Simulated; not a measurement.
## Coordination and ³⁵Cl quadrupole coupling in CsCdCl3

Cell: a structure deposited in the COD, ions relaxed with PBE at fixed cell.

```cif
data_CsCdCl3
_symmetry_space_group_name_H-M 'P6_3/mmc'
_symmetry_Int_Tables_number 194
_cell_length_a 7.4180
_cell_length_b 7.4180
_cell_length_c 18.3900
_cell_angle_alpha 90.000
_cell_angle_beta 90.000
_cell_angle_gamma 120.000
loop_
_atom_site_label
_atom_site_type_symbol
_atom_site_symmetry_multiplicity
_atom_site_Wyckoff_symbol
_atom_site_fract_x
_atom_site_fract_y
_atom_site_fract_z
Cs1 Cs 4 f 0.3333 0.6667 0.0860
Cs5 Cs 2 b 0.0000 0.0000 0.2500
Cd7 Cd 4 f 0.3333 0.6667 0.8388
Cd11 Cd 2 a 0.0000 0.0000 0.0000
Cl13 Cl 6 h 0.5037 0.0073 0.2500
Cl19 Cl 12 k 0.8342 0.6684 0.0820
```

One atom of each set is listed.

Level of theory: DFT, PBE, plane waves and PAW, scalar-relativistic, 420 eV cutoff, Γ-centred 5×5×2 k-points, Fermi–Dirac smearing 0.02 eV.

Q(³⁵Cl) = -81.12 mb.

Question: Order the Cl environments from the weakest to the strongest quadrupole coupling.
A. Cl19: 2 Cd at 2.60–2.61 Å, angle 179°
B. Cl13: 2 Cd at 2.66 Å, angle 76°

Answer: B (15.0 MHz, η = 0.32), A (27.4 MHz, η = 0.01).

At Cl13 V_zz stands upright on the plane of its two bonds (within 1°). At Cl19 V_zz points along the line of its two bonds (within 1°). Like point charges on the first shell alone (each adding as 1/d³) would give the same order.

Without spin–orbit coupling (the program notes it for Cd) the gradients can shift by some per cent, and by up to a factor of two, as the program warns.

Timing: the run behind this (30 atoms in its input) took 4.4 min (wall time) on one thread of Intel Xeon Platinum 8488C (Sapphire Rapids). The command was `dft run input.yaml --threads 1 --pin off --max-ram 3072MiB --backend cpu --events-out ev --progress --plain --runs-dir out`. The host was shared with other jobs. The program was a development build.
